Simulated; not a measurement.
**How far is PAW off for YAlGe?**

```
Y Al Ge
1.0
     2.02520   -5.22000    0.00000
     2.02520    5.22000    0.00000
     0.00000    0.00000    5.76460
Y Al Ge
2 2 2
Direct
  0.69010 0.30990 0.75000
  0.30990 0.69010 0.25000
  0.00000 0.00000 0.50000
  0.00000 0.00000 0.00000
  0.39420 0.60580 0.75000
  0.60580 0.39420 0.25000
```

Atoms are numbered in the order listed.

The conventional cell has a = 4.050 Å, b = 10.440 Å, c = 5.765 Å, α = 90.00°, β = 90.00°, γ = 90.00°. Y (atom 1) has 5 Ge at 2.94 to 3.09 Å and 4 Al at 3.18 Å as nearest neighbours. Al (atom 3) has 4 Ge at 2.72 Å and 2 Al at 2.88 Å as nearest neighbours. Around Ge (atom 5) lie 4 Al at 2.72 Å and 5 Y at 2.94 to 3.09 Å.

The cell is COD entry 9007848, as deposited and not checked against the literature; nothing was relaxed.

Methods: DFT, PBE, PAW with the program's default frozen-core files, scalar-relativistic; DFT, PBE, all-electron PAW with datasets made for the crystal, scalar-relativistic; DFT, PBE, all-electron LAPW, scalar-relativistic.

For PAW: a Γ-centred 9×9×6 k mesh, Fermi–Dirac smearing of 0.03 eV, cutoff 420 eV, no spin polarisation. The crystal-made all-electron datasets (AE datasets) take a cutoff of 240 eV at this cell. LAPW targets a basis error of 1 meV/atom. The runs share mesh, smearing and spin set-up. Plane-wave (PAW) pressures include the program's estimate of the Pulay term.

Stress and pressure are positive in compression.

Spin–orbit coupling is left out, which moves gradients at and beside heavy atoms by some per cent and at worst by a factor of two.

In a metal, gradients converge slowly with the k mesh: the values move by tens of per cent from one mesh to another, at times in sign, so only the comparison on one mesh counts.

Levels count from the Fermi level.

| quantity | PAW | AE datasets | LAPW |
| --- | --- | --- | --- |
| pressure (GPa) | 0.81 | 0.82 | 0.82 |
| stress xx (GPa) | 0.91 | 0.92 | 0.92 |
| stress yy (GPa) | 0.75 | 0.75 | 0.75 |
| stress zz (GPa) | 0.78 | 0.78 | 0.78 |
| force on Y1, y (eV/Å) | 0.022 | 0.021 | 0.021 |
| force on Ge5, y (eV/Å) | -0.017 | -0.017 | -0.017 |
| highest filled level at A0 (eV) | -1.079 | -1.079 | -1.079 |
| lowest empty level at A0 (eV) | 0.838 | 0.839 | 0.839 |
| highest filled level at Σ0 (eV) | -1.044 | -1.044 | -1.044 |
| lowest empty level at Σ0 (eV) | 0.304 | 0.305 | 0.305 |
| highest filled level at C0 (eV) | -1.044 | -1.044 | -1.044 |
| lowest empty level at C0 (eV) | 0.304 | 0.305 | 0.305 |
| field gradient Vzz at Y1 (10²¹ V/m²) | 0.91 | 0.91 | – |
| field gradient Vzz at Al3 (10²¹ V/m²) | -2.01 | -2.02 | – |
| field gradient Vzz at Ge5 (10²¹ V/m²) | 5.63 | 5.61 | – |

PAW's pressure differs from the LAPW value by about 0.01 GPa or less.

Run times: 3 timed runs behind this (inputs of 6 atoms) took 46 s to 2.4 min of wall time each, on 2 threads (processor not recorded). Launch command: `dft run input.yaml --threads 2 --pin off --max-ram 6144MiB --backend cpu --events-out ev --progress --plain --runs-dir out`. The program was a development build.
